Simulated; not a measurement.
**NaBi: distorted cells**

Theory: DFT PBE, scalar-relativistic, plane waves, PAW.

Cutoff 420 eV; k points 12×12×10 on the computed 2-atom cell (Γ-centred); Gaussian smearing, width 0.10 eV; no spin polarisation.

Reference cell:

```
CELL_PARAMETERS angstrom
3.40520 0.00000 0.00000
0.00000 3.40520 0.00000
0.00000 0.00000 4.86714
ATOMIC_POSITIONS crystal
Na 0.50000 0.50000 0.50000
Bi 0.00000 0.00000 0.00000
```

Each variant moves atoms of this cell by the vectors given, if any (Å), and then applies a symmetric strain (tensor components, Cartesian axes). The reference cell isn't relaxed at this level. Energies are per atom at zero smearing, counted from the lowest variant. Pressure is positive in compression.

1. strain (xx yy zz yz xz xy, %) 0.70 0.70 -5.29 0.00 0.00 0.00
2. strain (xx yy zz yz xz xy, %) 0.42 0.42 3.42 0.00 0.00 0.00
3. strain (xx yy zz yz xz xy, %) 3.13 3.13 6.13 0.00 0.00 0.00

**Question.** Order the variants by energy, lowest first.

**Answer.** 2 (0.0 meV/atom), 3 (20.2 meV/atom), 1 (21.0 meV/atom). Neighbours within 1 meV/atom are level.

**Question.** Order them by pressure, highest first.

**Answer.** 1 (2.10 GPa), 2 (-0.32 GPa), 3 (-2.19 GPa).

Spin–orbit coupling is left out, which can shift energies with elements as heavy as these.

Time and hardware: 3 timed runs behind this (PBE single point; inputs of 2 atoms) needed 2.8 to 3.4 s of wall time each, on one thread (processor not recorded). Launch command: `dft run input.yaml --threads 1 --pin off --max-ram 1331MiB --backend cpu --events-out ev --progress --plain --runs-dir out`. The program was a development build.
